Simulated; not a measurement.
**TaRu: the effect of functional**

Crystal: TaRu.

```
Ta Ru
1.0
     3.05300    0.00000    0.00000
     0.00000    3.05300    0.00000
     0.00000    0.00000    3.38900
Ta Ru
1 1
Direct
  0.50000 0.50000 0.50000
  0.00000 0.00000 0.00000
```

Alike in all runs:

```yaml
Program: an electronic-structure code
Task: band structure
Potentials_or_basis: all-electron LAPW, scalar-relativistic
Basis_error_allowed: 0.001 eV/atom
k_mesh: 9 × 9 × 8
Occupations: fermi-dirac, width 0.05 eV
Spin: no spin polarisation
```

One run gave: pressure -10.4 GPa. Which functional did it use?
A. LDA
B. PBEsol
C. r2SCAN

A.

```tsv
functional	cutoff	pressure (GPa)
PBEsol	274 eV (chosen from the basis error)	-5.0
LDA	274 eV (chosen from the basis error)	-10.4
r2SCAN	275 eV (chosen from the basis error)	-1.1
```

Run times: 3 timed runs behind this (inputs of 2 atoms) took 48 to 54 s of wall time each, on one thread of Arm Neoverse V1. The hosts were shared with other jobs. The program was a development build.
